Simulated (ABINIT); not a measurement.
The system is SrSi.

```
Sr Si
1.0
     2.41500   -5.66500    0.00000
     2.41500    5.66500    0.00000
     0.00000    0.00000    4.04000
Sr Si
2 2
Direct
  0.36000 0.64000 0.25000
  0.64000 0.36000 0.75000
  0.06600 0.93400 0.25000
  0.93400 0.06600 0.75000
```

- Program: ABINIT 10.8.3 (patched build)
- Task: relaxation of cell and atoms
- Functional: LDA
- Potentials or basis: JTH PAW LDA v2.0
- Cutoff: 408 eV
- k mesh: 4 × 4 × 5
- Occupations: fermi-dirac, width 0.05 eV
- Spin: no spin polarisation

At the start: pressure -3.1 GPa; volume 27.64 Å³/atom.

Q: Where does the relaxation end?

A: Over 16 steps the energy falls by 21.2 meV/atom and the volume is 25.90 Å³/atom (-6.3 %); space group Cmcm (No. 63, to 0.05 Å).

The path:
| step | energy change (eV) | largest force (eV/Å) | pressure (GPa) | volume (Å³) |
| --- | --- | --- | --- | --- |
| 1 | 0.0000 | 0.3388 | -3.11 | 110.54 |
| 2 | -0.0217 | 0.2918 | -2.71 | 109.49 |
| 3 | -0.0804 | 0.0755 | 0.37 | 103.03 |
| 4 | -0.0816 | 0.0521 | 0.00 | 103.68 |
| 5 | -0.0821 | 0.0455 | -0.05 | 103.75 |
| 6 | -0.0842 | 0.0536 | -0.11 | 103.76 |
| 7 | -0.0844 | 0.0486 | -0.02 | 103.58 |
| 8 | -0.0845 | 0.0364 | 0.05 | 103.46 |
| 9 | -0.0846 | 0.0242 | 0.07 | 103.42 |
| 10 | -0.0847 | 0.0054 | 0.06 | 103.45 |
| 11 | -0.0847 | 0.0038 | 0.03 | 103.53 |
| 12 | -0.0847 | 0.0033 | 0.00 | 103.58 |
| 13 | -0.0847 | 0.0019 | -0.01 | 103.59 |
| 14 | -0.0847 | 0.0003 | -0.01 | 103.60 |
| 15 | -0.0847 | 0.0010 | -0.01 | 103.60 |
| 16 | -0.0847 | 0.0008 | 0.00 | 103.59 |

Final structure:
```
Sr Si
1.0
     2.33111   -5.58708    0.00000
     2.33111    5.58708    0.00000
     0.00000    0.00000    3.97679
Sr Si
2 2
Cartesian
  2.3311 1.5679 0.9942
  2.3311 -1.5679 2.9826
  2.3311 4.8772 0.9942
  2.3311 -4.8772 2.9826
```

A run of the LDA cell relaxation behind this (4 atoms in its input) took 7.9 min on one thread of Arm Neoverse V1. Command: `abinit run.abi > log 2>&1`. The host was shared with other jobs.
